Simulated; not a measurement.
Sn2Pt:

```
Pt Sn
1.0
     0.00000    3.21250    3.21250
     3.21250    0.00000    3.21250
     3.21250    3.21250    0.00000
Pt Sn
1 2
Direct
  0.00000 0.00000 0.00000
  0.75000 0.75000 0.75000
  0.25000 0.25000 0.25000
```

Base run:

```yaml
Program: an electronic-structure code
Functional: PBE
Potentials_or_basis: built-in PAW
Cutoff: "420 eV (not typed: the program's choice for these potentials)"
k_mesh: 7 × 7 × 7
Occupations: fermi-dirac, width 0.05 eV
Spin: no spin polarisation
```

Its results: band gap on the k mesh none (metal or under the smearing width); pressure 6.5 GPa.

Q: The run is repeated on the same cell with these changes: functional from PBE to LDA. What comes out?

A: Band gap on the k mesh none (metal or under the smearing width); pressure -0.9 GPa.

LDA binds more tightly than PBE, so the same cell stands under less pressure.

Caveats: spin-orbit coupling is left out, which moves the levels of the heavy elements; the PAW data sets come from PBE, with cores solved anew for the run's functional, which leaves a small shift of forces and pressure (some runs).

Wall times with 3 atoms in the input: LDA band structure, 5.7 s; PBE band structure, 5.7 s. They ran on one thread of Intel Xeon at 2.3 GHz. The times give a sense of scale, and aren't a controlled comparison. The hosts were shared with other jobs. The program was a development build.
